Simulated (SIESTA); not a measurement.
## MgTe under changes of volume

One of the cells (32.423 Å³/atom); the others are scaled copies at fixed shape and fractional positions:

```
CELL_PARAMETERS angstrom
4.52000 0.00000 0.00000
-2.26000 3.91443 0.00000
0.00000 0.00000 7.33000
ATOMIC_POSITIONS crystal
Te 0.66667 0.33333 0.88500
Te 0.33333 0.66667 0.38500
Mg 0.66667 0.33333 0.50000
Mg 0.33333 0.66667 0.00000
```

```yaml
Program: SIESTA 5.4.2
Functional: LDA
Potentials_or_basis: PseudoDojo 0.4 standard (LDA files)
Basis: DZP (energy shift 0.003 Ry; two zetas on semicore shells)
Grid_cutoff: 800 Ry
Energy_shift: 0.003 Ry
k_mesh: 7 × 7 × 4
Occupations: fermi-dirac, width 0.05 eV
Spin: no spin polarisation
```

| volume (Å³/atom) | energy over the lowest point (meV/atom) | pressure (GPa) | gap on the mesh (eV) | largest force (eV/Å) |
| --- | --- | --- | --- | --- |
| 30.477 | 22.11 | 3.3 | 2.65 | 0.296 |
| 31.126 | ? | ? | ? | ? |
| 31.774 | 3.74 | 1.3 | 2.44 | 0.273 |
| 32.423 | 0.23 | 0.4 | 2.35 | 0.262 |
| 33.071 | 0.00 | -0.3 | 2.25 | 0.252 |
| 33.720 | 2.69 | -1.0 | 2.16 | 0.243 |
| 34.368 | 8.01 | -1.6 | 2.07 | 0.233 |

What does the run at 31.126 Å³/atom give?

Energy over the lowest point 10.89 meV/atom; pressure 2.2 GPa; gap on the mesh 2.54 eV; largest force 0.284 eV/Å.

Worked out: A Birch-Murnaghan fit of order 3 (a polynomial in V^(-2/3)) to the other rows has its minimum at 32.79 Å³/atom with B0 = V·E''(V) = 38 GPa and B' = 4.5 at fixed shape and positions, which overstates the stiffness. It gives 10.88 meV/atom at 31.126 Å³/atom, against the run's 10.89, and -dE/dV = 2.3 GPa, against 2.2. A straight line through the other rows of the gap, of slope -4.82 eV per unit of ln V (its deformation potential), gives 2.54 eV, against the run's 2.54.

Energies are extrapolated to zero smearing.

Caveats: spin-orbit coupling is left out, which moves the levels of the heavy elements; an odd mesh through Γ misses points on the zone boundary, where band edges often lie; the basis of atomic orbitals isn't converged, which shifts pressures, moduli and gaps.

Timing: 7 timed runs behind this (LDA single point; inputs of 4 atoms) needed 31 to 36 s of wall time each (median 34 s), on one thread of Arm Neoverse V2. Launch command of the longest: `siesta MgTe.fdf > MgTe.out 2>&1`. The hosts were shared with other jobs.
